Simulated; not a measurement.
# TiAl: the effect of target pressure

Crystal: TiAl.

```
Ti Al
1.0
     3.17906    0.00000    0.00000
     0.00000    3.17906    0.00000
     0.00000    0.00000    3.17906
Ti Al
1 1
Direct
  0.00000 0.00000 0.00000
  0.50000 0.50000 0.50000
```

The cell comes from a database or a generator and needn't be the stable form of this composition.

Alike in all runs:

```yaml
Program: an electronic-structure code
Task: relaxation of cell and atoms
Functional: r2SCAN
Potentials_or_basis: built-in PAW
Cutoff: "500 eV (not typed: the program's choice for these potentials)"
k_mesh: 8 × 8 × 8
Occupations: fermi-dirac, width 0.05 eV
Spin: no spin polarisation
```

Each run relaxes the cell or the atoms first.

Question: One run gave: relaxed volume 15.97 Å³/atom. Which target pressure did it use?
A. 30 GPa
B. 5 GPa
C. 0 GPa
D. 2 GPa
E. 20 GPa

Answer: C.

| target pressure | relaxed volume (Å³/atom) |
| --- | --- |
| 0 GPa | 15.97 |
| 2 GPa | 15.72 |
| 5 GPa | 15.37 |
| 10 GPa | 14.86 |
| 20 GPa | 14.03 |
| 30 GPa | 13.37 |

Caveats: the plane-wave basis is chosen anew once the cell has moved, so the energies of steps on either side of that aren't comparable; the PAW data sets come from PBE, with cores solved anew for the run's functional, which leaves a small shift of forces and pressure; the volume moved by over 15 % (some runs).

Time and hardware: 6 timed runs behind this (r2SCAN cell relaxation; inputs of 2 atoms) took 4.9 to 7.5 s of wall time each (median 6.3 s), on 2 threads of Arm Neoverse V1. Launch command: `dft run input.yaml --threads 2 --pin off --max-ram 5632MiB --backend cpu --events-out ev --progress --plain --runs-dir out`. The hosts were shared with other jobs. The program was a development build.
